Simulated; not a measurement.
Runs of the program on SnSe. It takes space group Fm-3m (No. 225, cubic). The conventional cell has a = 6.020 Å, b = 6.020 Å, c = 6.020 Å, α = 90.00°, β = 90.00°, γ = 90.00°. Around Sn (site symmetry m-3m) lie 6 Se at 3.01 Å. Se (site symmetry m-3m) has 6 Sn at 3.01 Å as nearest neighbours. Measurements of this composition are mostly on another form, of space group No. 62.

```csv
task,level,potentials or basis,spin,cell,k mesh,cutoff (eV),pressure (GPa),relaxed volume (Å³/atom)
relaxation of cell and atoms,BLYP+D3(BJ),"all-electron LAPW, scalar-relativistic",off,relaxed,8 × 8 × 8,-,0.0,(a)
relaxation of cell and atoms,revPBE,"all-electron LAPW, scalar-relativistic",off,relaxed,8 × 8 × 8,-,0.0,28.49
band structure,PBEsol,"all-electron LAPW, relativistic spinors","SOC, no magnetisation",as given,6 × 6 × 6,190,-2.3,-
band structure,r2SCAN,"all-electron LAPW, scalar-relativistic",off,as given,8 × 8 × 8,190,-0.1,-
```

Alike in all rows: smearing fermi-dirac 0.05 eV; basis error allowed 0.001 eV/atom.

Problem. Fill in the values left out.

Solution. (a) 27.20.

Runs at the PBE level aren't shown here.

Timing: 4 timed runs behind this (inputs of 2 atoms) needed 10 to 55 s of wall time each, on one thread of Arm Neoverse V2. Of these: r2SCAN band structure, 10 s; PBEsol band structure with spin-orbit coupling, 55 s. This isn't a like-for-like benchmark. The hosts were shared, and the program was a development build.
